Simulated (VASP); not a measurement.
The system is Ca3PbO.

```xyz
5
Lattice="4.8470 0.0000 0.0000 0.0000 4.8470 0.0000 0.0000 0.0000 4.8470" Properties=species:S:1:pos:R:3 pbc="T T T"
Pb    0.0000    0.0000    0.0000
Ca    2.4235    2.4235    0.0000
Ca    2.4235    0.0000    2.4235
Ca    0.0000    2.4235    2.4235
O     2.4235    2.4235    2.4235
```

```yaml
Program: VASP 6.6.1
Task: relaxation of cell and atoms
Functional: BEEF-vdW
Potentials_or_basis: VASP PAW PBE potentials, release 64 (Pb_d, Ca_sv, O)
Cutoff: 600 eV
k_mesh: 6 × 6 × 6
Occupations: fermi-dirac, width 0.05 eV
Spin: no spin polarisation
```

At the start: pressure 2.0 GPa; volume 22.77 Å³/atom.

Question: Where does the relaxation end?

Answer: Over 3 steps the energy falls by 5.3 meV/atom and the volume is 23.66 Å³/atom (+3.9 %); space group Pm-3m (No. 221, to 0.05 Å).

Step by step:
| step | energy change (eV) | largest force (eV/Å) | pressure (GPa) | volume (Å³) |
| --- | --- | --- | --- | --- |
| 1 | 0.0000 | 0.0000 | 1.97 | 113.87 |
| 2 | -0.0262 | 0.0000 | -0.10 | 118.56 |
| 3 | -0.0263 | 0.0000 | 0.00 | 118.30 |

Final structure:
```xyz
5
Lattice="4.9091 0.0000 0.0000 0.0000 4.9091 0.0000 0.0000 0.0000 4.9091" Properties=species:S:1:pos:R:3 pbc="T T T"
Pb    0.0000    0.0000    0.0000
Ca    2.4545    2.4545    0.0000
Ca    2.4545    0.0000    2.4545
Ca    0.0000    2.4545    2.4545
O     2.4545    2.4545    2.4545
```

Caveat: the PAW data sets were made with another functional, which shifts forces and pressure a little.

Cost: the BEEF-vdW cell relaxation behind this (5 atoms in its input) needed 3.9 min of wall time on one MPI rank of Intel Xeon 6975P-C (Granite Rapids). Command: `mpirun -np 1 vasp_std > vasp.out`. The host was shared with other jobs.
